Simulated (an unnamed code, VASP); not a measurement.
# One calculation of Si7Ge, two programs

```
Si Ge
1.0
     5.46540    0.00000    0.00000
     0.00000    5.46540    0.00000
     0.00000    0.00000    5.46540
Si Ge
7 1
Direct
  0.25262 0.25262 0.25262
  0.00000 0.50000 0.50000
  0.50000 0.50000 0.00000
  0.50000 0.00000 0.50000
  0.74738 0.25262 0.74738
  0.74738 0.74738 0.25262
  0.25262 0.74738 0.74738
  0.00000 0.00000 0.00000
```

The cell comes from a database or a generator and needn't be the stable form of this composition.

Alike in both runs: task single point; functional PBE; k mesh 4 × 4 × 4; occupations gaussian, width 0.1 eV; no spin polarisation.

|  | VASP | unnamed code |
| --- | --- | --- |
| version | VASP 6.6.1 | unnamed code |
| potentials or method | VASP PAW PBE potentials, release 64 (Si, Ge_d) | scalar-relativistic, plane waves, PAW |
| plane-wave cutoff (eV) | 520 | 420 |
| valence electrons in the cell | 42 | 42 |

The unnamed code gave:

* gap on the k mesh at the Fermi level (eV): 0.39
* least direct gap on the mesh (eV): 0.39
* pressure (GPa): 1.7
* rms of the force components (eV/Å): 0.019

Problem. What did VASP give for the same quantities?

Solution. gap on the k mesh at the Fermi level (eV): 0.40; least direct gap on the mesh (eV): 0.40; pressure (GPa): 1.6; rms of the force components (eV/Å): 0.019.

Atom by atom the forces differ by 0.000 eV/Å (rms over components).

A k mesh can miss the band edges. A hybrid or GW would open this gap; PBE tends to underestimate it.

Run times:

- unnamed code: 1.2 s of wall time on 2 threads of an Intel Xeon 6975P-C (Granite Rapids), started by `dft run input.yaml --threads 2 --pin off --max-ram 5120MiB --backend cpu --events-out ev --progress --plain --runs-dir out`.

Each run was timed once on a shared host, so it is rough. A run may also have computed things that aren't shown. The unnamed code was a development build. These times show the scale of the cost.
